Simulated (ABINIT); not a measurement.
BaC2: single point with PBE

BaC2:

```
Ba C
1.0
     2.61882    1.51197    2.48595
    -2.61882    1.51197    2.48595
     0.00000   -3.02395    2.48595
Ba C
1 2
Direct
  0.00376 0.00975 0.99593
  0.40320 0.41974 0.41327
  0.58948 0.58107 0.58798
```

The cell comes from a database or a generator and needn't be the stable form of this composition.

The cell isn't the ideal one: atoms moved at random, drawn with an rms of 0.05 Å.

| Item | Value |
| --- | --- |
| Program | ABINIT 10.8.3 (patched build) |
| Task | single point |
| Functional | PBE |
| Potentials or basis | JTH PAW PBE v2.0 |
| Cutoff | 517 eV |
| k mesh | 7 × 7 × 7 |
| Occupations | fermi-dirac, width 0.05 eV |
| Spin | no spin polarisation |
| Fine-grid cutoff | 1034.03 eV |

```
Pressure               : -2.3 GPa
Largest force          : 2.226 eV/Å
Band gap on the k mesh : 1.35 eV, indirect (least direct gap 2.00 eV)
```

Forces on the atoms (eV/Å):
```
Ba   0.008 -0.066 -0.055
C    0.234  0.030  2.213
C   -0.242  0.036 -2.159
```

Stress tensor (GPa, compression positive):
```
 0.25  0.18  0.04
 0.18  0.32 -0.01
 0.04 -0.01 -7.33
```

Levels at points of the mesh, in eV from the valence-band top:
| k point | band 5 | band 6 | band 7 | band 8 | band 9 | band 10 | band 11 | band 12 | band 13 |
| --- | --- | --- | --- | --- | --- | --- | --- | --- | --- |
| (0.00, 0.00, 0.00) | -11.50 | -2.67 | -1.98 | -0.70 | -0.65 | 1.35 | 1.46 | 5.17 | 5.31 |

Wall time 100 s on 1 thread of Arm Neoverse V1, with other jobs on the host, peak memory 0.22 GiB.

Caveat: this set's barium file shifts pressures by 1.5 GPa and gaps by 0.1 eV against other sets; the atomic spheres overlap; spin-orbit coupling is left out, which moves the levels of the heavy elements; an odd mesh through Γ misses points on the zone boundary, where band edges often lie.
